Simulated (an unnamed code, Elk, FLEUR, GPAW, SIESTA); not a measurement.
# Na2S: 6 runs at one level of theory

```
S Na
1.0
     0.00000    3.27350    3.27350
     3.27350    0.00000    3.27350
     3.27350    3.27350    0.00000
S Na
1 2
Cartesian
  0.0000 0.0000 0.0000
  4.9102 4.9102 4.9102
  1.6367 1.6367 1.6367
```

Alike in all runs: task band structure; functional PBEsol; k mesh 7 × 7 × 7; occupations fermi-dirac, width 0.05 eV; no spin polarisation; no spin-orbit coupling. Pressure is positive in compression and, in plane waves, holds the error of the finite cutoff, which the unnamed code's Pulay term estimates and takes out. Gaps are the smaller of the mesh's and the band path's.

| program and potentials | plane-wave cutoff (eV) | notes | band gap (eV) | pressure (GPa) |
| --- | --- | --- | --- | --- |
| FLEUR, all-electron, FLAPW | - | - | 2.36 | - |
| Elk, all-electron APW+lo | - | - | 2.36 | - |
| unnamed code, PAW datasets made for the crystal | 180 | 8 valence electrons an atom on average | ? | ? |
| SIESTA, files PseudoDojo sr-pbesol-0.4.1-standard, DZP (energy shift 0.003 Ry; two zetas on semicore shells) | - | atomic basis; 8 valence electrons an atom on average | 2.39 | -0.20 |
| GPAW, PAW data sets generated for this functional | 800 | 6.67 valence electrons an atom on average | 2.36 | -0.52 |
| unnamed code, all-electron LAPW, scalar-relativistic | - | - | 2.36 | -0.58 |

Question: Estimate from the other rows what the run with the unnamed code, PAW datasets made for the crystal gave.

Answer: Band gap 2.36 eV; pressure -0.59 GPa. The other rows, which needn't bracket it: band gap 2.36 to 2.39; pressure -0.58 to -0.20.

Time and hardware: PBEsol band structure in the unnamed code (2 runs), 3.2 to 5.2 s each on 2 threads. The hosts were shared with other jobs. The unnamed code was a development build.
